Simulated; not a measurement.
## How much do the gradients of Al5HO8 depend on the method?

Cell: a computed structure from the Materials Project (it need not be an observed phase), taken as it stands.

```yaml
crystal:
  lattice:
    - [5.57081, 0.00000, 0.00000]
    - [-2.78540, 4.82446, 0.00000]
    - [0.00000, 0.00000, 8.75031]
  atoms:
    - { symbol: Al, position: [0.16570, 0.33141, 0.36578] }
    - { symbol: Al, position: [0.66859, 0.83430, 0.36578] }
    - { symbol: Al, position: [0.16570, 0.83430, 0.36578] }
    - { symbol: Al, position: [0.83430, 0.66859, 0.86578] }
    - { symbol: Al, position: [0.33141, 0.16570, 0.86578] }
    - { symbol: Al, position: [0.83430, 0.16570, 0.86578] }
    - { symbol: Al, position: [0.66667, 0.33333, 0.15837] }
    - { symbol: Al, position: [0.33333, 0.66667, 0.65837] }
    - { symbol: Al, position: [0.33333, 0.66667, 0.04811] }
    - { symbol: Al, position: [0.66667, 0.33333, 0.54811] }
    - { symbol: H, position: [0.00000, 0.00000, 0.09711] }
    - { symbol: H, position: [0.00000, 0.00000, 0.59711] }
    - { symbol: O, position: [0.00000, 0.00000, 0.98505] }
    - { symbol: O, position: [0.00000, 0.00000, 0.48505] }
    - { symbol: O, position: [0.51444, 0.02889, 0.00108] }
    - { symbol: O, position: [0.97111, 0.48556, 0.00108] }
    - { symbol: O, position: [0.51444, 0.48556, 0.00108] }
    - { symbol: O, position: [0.48556, 0.97111, 0.50108] }
    - { symbol: O, position: [0.02889, 0.51444, 0.50108] }
    - { symbol: O, position: [0.48556, 0.51444, 0.50108] }
    - { symbol: O, position: [0.83405, 0.16595, 0.26265] }
    - { symbol: O, position: [0.83405, 0.66810, 0.26265] }
    - { symbol: O, position: [0.33190, 0.16595, 0.26265] }
    - { symbol: O, position: [0.16595, 0.83405, 0.76265] }
    - { symbol: O, position: [0.16595, 0.33190, 0.76265] }
    - { symbol: O, position: [0.66810, 0.83405, 0.76265] }
    - { symbol: O, position: [0.33333, 0.66667, 0.25487] }
    - { symbol: O, position: [0.66667, 0.33333, 0.75487] }
```

Atom numbers follow the list; atoms alike are taken as one site, whose name carries the number of the first.

First run. Level of theory: DFT, PBE, plane waves and PAW, scalar-relativistic, 420 eV cutoff, Γ-centred 5×5×3 k-points, Fermi–Dirac smearing 0.02 eV.

```json
{"site": "Al1", "atom": "1", "V_zz (10²¹ V/m²)": "1.38", "η": "0.74"}
{"site": "Al7", "atom": "7", "V_zz (10²¹ V/m²)": "0.56", "η": "0.00"}
{"site": "Al9", "atom": "9", "V_zz (10²¹ V/m²)": "1.79", "η": "0.00"}
{"site": "H", "atom": "11", "V_zz (10²¹ V/m²)": "3.61", "η": "0.00"}
{"site": "O13", "atom": "13", "V_zz (10²¹ V/m²)": "10.18", "η": "0.00"}
{"site": "O15", "atom": "15", "V_zz (10²¹ V/m²)": "3.01", "η": "0.07"}
{"site": "O21", "atom": "21", "V_zz (10²¹ V/m²)": "-4.63", "η": "0.53"}
{"site": "O27", "atom": "27", "V_zz (10²¹ V/m²)": "2.47", "η": "0.00"}
```

Second run. The same atoms and settings, except that the functional is r2SCAN and the cutoff is 500 eV.

Problem. What does the second run give?

Solution. 

```csv
site,atom,V_zz,η,change of V_zz
Al1,1,1.38,0.73,0.00
Al7,7,0.58,0.00,+0.02
Al9,9,1.79,0.00,0.00
H,11,3.52,0.00,-0.09
O13,13,10.53,0.00,+0.35
O15,15,2.96,0.10,-0.05
O21,21,-4.65,0.51,-0.02
O27,27,2.41,0.00,-0.06
```

The largest change of V_zz is on O13, from 10.18 to 10.53. In per cent, |V_zz| changes by 0 to +3 on Al, -2 on H, -2 to +3 on O (all sites that start above 0.5).

For the first run: At this cell the PBE pressure is 8 GPa, so with PBE the cell would grow if it were relaxed. The entry's cell may itself be off. The largest force is 0.3 eV/Å, so the atoms aren't at the calculated equilibrium and relaxing them would move these values.
For the second run: With these PAW files V_zz is typically within 2 to 3 % of all-electron values, but misses above 10 % occur on Al.

Timing: of two timed runs behind this (inputs of 28 atoms), the shorter took 27 s of wall time and the longer 50 s, on one thread of Intel Xeon Platinum 8259CL (Skylake/Cascade Lake). Launch command: `dft run input.yaml --threads 1 --pin off --max-ram 2560MiB --backend cpu --events-out ev --progress --plain --runs-dir out`. The hosts were shared with other jobs. The program was a development build.
